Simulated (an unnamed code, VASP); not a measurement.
**GaSe in VASP and in the unnamed code**

```
CELL_PARAMETERS angstrom
3.74200 0.00000 0.00000
-1.87100 3.24067 0.00000
0.00000 0.00000 15.91900
ATOMIC_POSITIONS crystal
Se 0.66667 0.33333 0.40000
Se 0.33333 0.66667 0.90000
Se 0.66667 0.33333 0.10000
Se 0.33333 0.66667 0.60000
Ga 0.66667 0.33333 0.82300
Ga 0.33333 0.66667 0.32300
Ga 0.66667 0.33333 0.67700
Ga 0.33333 0.66667 0.17700
```

Alike in both runs: task band structure; functional PBEsol; k mesh 6 × 6 × 2; occupations fermi-dirac, width 0.05 eV; no spin polarisation.

|  | VASP | unnamed code |
| --- | --- | --- |
| version | VASP 6.6.1 | unnamed code |
| potentials or method | VASP PAW PBE potentials, release 64 (Se, Ga_d) | unnamed-code PAW |
| plane-wave cutoff (eV) | 520 | 420 |
| valence electrons in the cell | 76 | 116 |

```csv
,VASP,unnamed code,unnamed code less VASP
gap on the k mesh at the Fermi level (eV),1.10,1.11,+0.008
least direct gap on the mesh (eV),1.10,1.11,+0.008
gap along the band path (eV),1.10,1.11,+0.008
pressure (GPa),0.2,0.1,-0.10
largest component of the traceless stress (GPa),1.88,1.91,+0.025
rms of the force components (eV/Å),0.522,0.534,+0.0111
```

Atom by atom the forces differ by 0.012 eV/Å (rms over components). The two sets of potentials don't hold the same shells in valence.

Caveats: this functional lacks dispersion, which binds the layers, so the pressure and a relaxed spacing across them are unreliable; the PAW data sets were made with another functional, which shifts forces and pressure a little (VASP); the PAW data sets come from PBE, with cores solved anew for the run's functional, which leaves a small shift of forces and pressure (unnamed code); forces of over 1 eV/Å show positions far from the minimum, so gaps and moduli don't describe the material at rest (unnamed code).

Cost of the runs:

|  | VASP | unnamed code |
| --- | --- | --- |
| wall time | not given | 11 s |
| run on | 1 core | 4 threads |
| processor | AMD EPYC 9R45 (Zen 5) | Arm Neoverse V2 |
| launch command | `mpirun -np 1 vasp_std > vasp.out` | `dft run input.yaml --threads 4 --pin off --max-ram 11264MiB --backend cpu --events-out ev --progress --plain --runs-dir out` |

Each time is that of a single run on a shared host, so it is rough. A run may also have computed things that aren't shown. The unnamed code was a development build. These times show the scale of the cost.
